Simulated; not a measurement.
Computed properties of ThSi$_{2}$Au$_{2}$

```yaml
crystal:
  lattice:
    - [-2.14750, 2.14750, 5.17350]
    - [2.14750, -2.14750, 5.17350]
    - [2.14750, 2.14750, -5.17350]
  atoms:
    - { symbol: Th, position: [0.00000, 0.00000, 0.00000] }
    - { symbol: Si, position: [0.37500, 0.37500, 0.00000] }
    - { symbol: Si, position: [0.62500, 0.62500, 0.00000] }
    - { symbol: Au, position: [0.75000, 0.25000, 0.50000] }
    - { symbol: Au, position: [0.25000, 0.75000, 0.50000] }
```

Atoms are numbered in the order listed.

The cell comes from COD entry 1510462, which wasn't checked; take it as a given geometry. Its inner coordinates are ideal values, not refined ones.

Spin–orbit coupling is left out, though it moves levels of the heavy atoms by tenths of an eV or more.

Levels of theory: DFT, PBE, all-electron LAPW, scalar-relativistic; DFT, PBE, PAW with the program's default frozen-core files, scalar-relativistic.

For LAPW: a Γ-centred 9×9×11 k mesh, Fermi–Dirac smearing of 0.05 eV, basis error target 1 meV/atom, no spin polarisation; this mesh doesn't keep the crystal's whole symmetry, which leaves small spurious terms. PAW takes a cutoff of 420 eV at this cell. The runs share mesh, smearing and spin set-up. Values come from LAPW unless marked.

- Stress xx, yy, zz (compression positive): 6.37, 6.37, -0.96 GPa
- Volume per atom: 19.09 Å³

Question: Give the computed value. Löwdin charges (with 0.45 e of the cell spilling out of the atomic basis, so their sizes and signs hang on that basis).

Answer: Th1 -0.03, Si2 -0.46, Au4 0.69 e.

Question: Give the computed value. Largest force.

Answer: 1.962 eV/Å on Si2.

Question: Band gap: what does the calculation give?

Answer: none: bands cross the Fermi level, a metal.

Question: Give the computed value. Pressure at this cell.

Answer: 3.92 GPa.

Question: Bader charges (from the PAW run): what does the calculation give?

Answer: Th1 +1.73, Si2 +0.13, Au4 -0.99 e.

Question: Density of states at the Fermi level (0.2 eV bin): what does the calculation give?

Answer: 1.86 states/eV per cell.

Run times: of two timed runs behind this (inputs of 5 atoms), the shorter took 71 s of wall time and the longer 6.3 min, on 2 threads (processor not recorded). The program was a development build.
